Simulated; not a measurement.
## GaP (P6_3mc) at 3 levels of theory

One geometry, relaxed with PBE; plane waves with PAW potentials, scalar-relativistic. No spin polarisation. Gaps are the least over mesh and band path; pressure is positive in compression.

```
CELL_PARAMETERS angstrom
3.88110 0.00000 0.00000
-1.94055 3.36113 0.00000
0.00000 0.00000 6.39383
ATOMIC_POSITIONS crystal
Ga 0.66667 0.33333 0.49995
Ga 0.33333 0.66667 0.99995
P 0.66667 0.33333 0.87405
P 0.33333 0.66667 0.37405
```

| level | cutoff (eV) | k mesh | gap (eV) | pressure (GPa) |
| --- | --- | --- | --- | --- |
| PBE | 420 | 12×12×4 | 1.29 | 0.0 |

What comes out on the same cell with r2SCAN, LDA?

```json
{"level": "r2SCAN", "cutoff (eV)": "500", "k mesh": "12×12×4", "gap (eV)": "1.65", "pressure (GPa)": "-2.4"}
{"level": "LDA", "cutoff (eV)": "420", "k mesh": "12×12×4", "gap (eV)": "1.11", "pressure (GPa)": "-4.9"}
```

It was relaxed from a Materials Project cell.

Time and hardware: 4 of the runs behind this (inputs of 4 atoms) took 99 s to 4.9 min of wall time each, on one thread of AMD EPYC (Zen 3). The hosts were shared with other jobs. The program was a development build.
